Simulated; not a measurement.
# A plane-wave run on ZrSnF6

input.yaml

```yaml
crystal:
  lattice:
    - [6.549678, 0.0, 0.0]
    - [0.0, 5.200892, 0.0]
    - [-2.843873, 0.0, 6.316404]
  atoms:
    - { symbol: Sn, position: [0.75, 0.031, 0.25] }
    - { symbol: Sn, position: [0.25, 0.969, 0.75] }
    - { symbol: Zr, position: [0.75, 0.48265, 0.75] }
    - { symbol: Zr, position: [0.25, 0.51735, 0.25] }
    - { symbol: F, position: [0.6795, 0.205, 0.9173] }
    - { symbol: F, position: [0.8205, 0.205, 0.5827] }
    - { symbol: F, position: [0.3205, 0.795, 0.0827] }
    - { symbol: F, position: [0.1795, 0.795, 0.4173] }
    - { symbol: F, position: [0.9184, 0.6849, 0.0332] }
    - { symbol: F, position: [0.5816, 0.6849, 0.4668] }
    - { symbol: F, position: [0.0816, 0.3151, 0.9668] }
    - { symbol: F, position: [0.4184, 0.3151, 0.5332] }
    - { symbol: F, position: [0.5101, 0.6842, 0.8082] }
    - { symbol: F, position: [0.9899, 0.6842, 0.6918] }
    - { symbol: F, position: [0.4899, 0.3158, 0.1918] }
    - { symbol: F, position: [0.0101, 0.3158, 0.3082] }
  symmetry: { tolerance: 0.0003 }
kpoints:
  mp_grid: { grid: [5, 5, 4], shift: [0, 0, 0] }
magnetization:
  spin_polarized: false
scf:
  occupations: { method: fermi_dirac }
  lower_state_search: "off"
  max_iter: 200
hamiltonian:
  pseudopotentials: { kind: paw }
  xc: pbe
basis:
  ecutwfc: 420
  fft_grid_basis: typed
output:
  forces: true
  stress: true
  eigenvalues: true
  populations: true
  elf: true
  write_potential: true
  volumetric_format: npy
  dos:
    e_range: [-12, 8]
    de: 0.05
    projected: { site_lists: { F: [F], Sn: [Sn], Zr: [Zr] } }
checkpoint:
  read: saved_state
```

The run starts from an earlier solution of this cell. 

Output (shortened):

```
Pseudopotentials: kind: paw
Pseudopotential: Sn, paw, valence charge 14, recommended cutoff 420 eV (normal), Sn.paw
Pseudopotential: Zr, paw, valence charge 12, recommended cutoff 420 eV (normal), Zr.paw
Pseudopotential: F, paw, valence charge 7, recommended cutoff 420 eV (normal), F.paw
Functional definition: PBE
  exchange = pbe_x(kappa = kappa, mu = beta*pi^2/3)
  correlation = pbe_c(beta = beta)
Crystal: 16 atoms, lattice volume = 215.163 Å³
Basis set: ecut = 420 eV, 4189 PW (Γ), exchange–correlation on 90×72×96 points (8 copies of the dense FFT grid, shifted against one another)
Bands: 84, of which v1, the nominal top of the filled ones, is band 68 counted from 1 (67 counted from 0)
Symmetry: 4 space group operations
Space group: P2/c (ITA 13), of the structure as read, at distance tolerance 1.8e-3 Å
k-points: 33 of 100
Initial density: read from a saved state, or passed on in memory by an earlier SCF of this step, an earlier step, the calling program or the single point that the run made first
Functional: x = pbe(κ = 0.804, μ = 0.2195), c = pbe(β = 0.0667)
Free energy (F): -30133.6682 eV
Harris-Foulkes:  -30133.6682 eV  (|F-HF|=2.78e-8)
Internal energy: -30133.6682 eV  (E = F + TS)
E sigma→0 (E₀):  -30133.6682 eV
Fermi energy:    7.9059 eV
--- Per-component energies (eV) ---
  E_band       = -921.6216
  E_kinetic    = 3524.3450
  E_local      = -10583.4402  (includes V_loc(G=0)·N_el)
  E_nonlocal   = 964.6368
  E_hartree    = 4312.8171
  E_xc         = -2053.0391
  E_vxc        = -1808.9181  (∫ρ·V_xc dr)
  E_paw        = -16574.6395  (= ΣΔE_a)
  E_vpaw       = -1643.9188  (= ΣTr[D̂ρ^β])
  E_aug_tail   = 0.0249  (compensation charges beyond the density's cutoff)
  E_ewald      = -9724.3731
  E_smearing   =  0.0000  (= −TS)
--- Stress (GPa, compression-positive) ---
        8.4427       0.0000      -0.2805
        0.0000       7.8580       0.0000
       -0.2805       0.0000       7.5038
  P = ⅓ Tr σ = 7.9348 GPa (79.348 kbar)
--- Löwdin populations: 16 sites ---
  site symbol       q [e]
     0     Sn     12.8389
     1     Sn     12.8389
     2     Zr     10.2614
     3     Zr     10.2614
     4      F      7.4430
     5      F      7.4430
     6      F      7.4430
     7      F      7.4430
     8      F      7.4498
     9      F      7.4498
    10      F      7.4498
    11      F      7.4498
    12      F      7.4533
    13      F      7.4533
    14      F      7.4533
    15      F      7.4533
  spilling = 0.0031 (of n_electrons = 136.0000)
```

Origin: a database entry at a rescaled volume.

Timing: the run behind this (16 atoms in its input) needed 1.7 min (wall time) on one thread (processor not recorded). The program was a development build.
